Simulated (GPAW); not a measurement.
ZrSe2:

```
Zr Se
1.0
     3.79800    0.00000    0.00000
    -1.89900    3.28916    0.00000
     0.00000    0.00000    6.19200
Zr Se
1 2
Cartesian
  0.0000 0.0000 0.0000
  1.8990 1.0964 4.6440
  0.0000 2.1928 1.5480
```

* Program: GPAW 26.7.0
* Task: relaxation of cell and atoms
* Functional: PBE
* Dispersion: D4
* Potentials or basis: GPAW PAW data sets (gpaw-data 1.2.1)
* Cutoff: 600 eV
* Basis: pw
* k mesh: 6 × 6 × 3
* Occupations: fermi-dirac, width 0.05 eV
* Spin: no spin polarisation

At the start: pressure -0.1 GPa; volume 25.78 Å³/atom.

Task: Where does the relaxation end?

Result: Over 12 steps the energy falls by 4.9 meV/atom and the volume is 24.86 Å³/atom (-3.6 %); space group P-3m1 (No. 164, to 0.05 Å).

Step by step:
```tsv
step	energy change (eV)	largest force (eV/Å)	pressure (GPa)	volume (Å³)
1	0.0000	0.2529	-0.11	77.35
2	-0.0022	0.2140	-0.25	77.33
3	-0.0098	0.0318	-0.98	76.99
4	-0.0107	0.0380	-0.89	76.78
5	-0.0130	0.0036	-0.15	75.70
6	-0.0131	0.0210	-0.04	75.61
7	-0.0133	0.0424	0.08	75.49
8	-0.0136	0.0635	0.21	75.27
9	-0.0141	0.0743	0.32	74.89
10	-0.0146	0.0532	0.26	74.58
11	-0.0147	0.0178	0.10	74.53
12	-0.0148	0.0014	0.01	74.58
```

Final structure:
```cif
data_structure
_symmetry_space_group_name_H-M 'P 1'
_symmetry_Int_Tables_number 1
_cell_length_a 3.7564
_cell_length_b 3.7564
_cell_length_c 6.1029
_cell_angle_alpha 90.000
_cell_angle_beta 90.000
_cell_angle_gamma 120.000
_cell_volume 74.58
loop_
_atom_site_label
_atom_site_type_symbol
_atom_site_fract_x
_atom_site_fract_y
_atom_site_fract_z
_atom_site_occupancy
Zr1 Zr 0.00000 0.00000 0.00000 1
Se1 Se 0.66667 0.33333 0.73983 1
Se2 Se 0.33333 0.66667 0.26017 1
```

Caveat: the real-space grid changes only in steps as the cell moves.

Timing: a run of the PBE+D4 cell relaxation behind this (3 atoms in its input) needed 6.3 min (wall time) on one thread of Arm Neoverse V1. The host was shared with other jobs, which can slow a run.
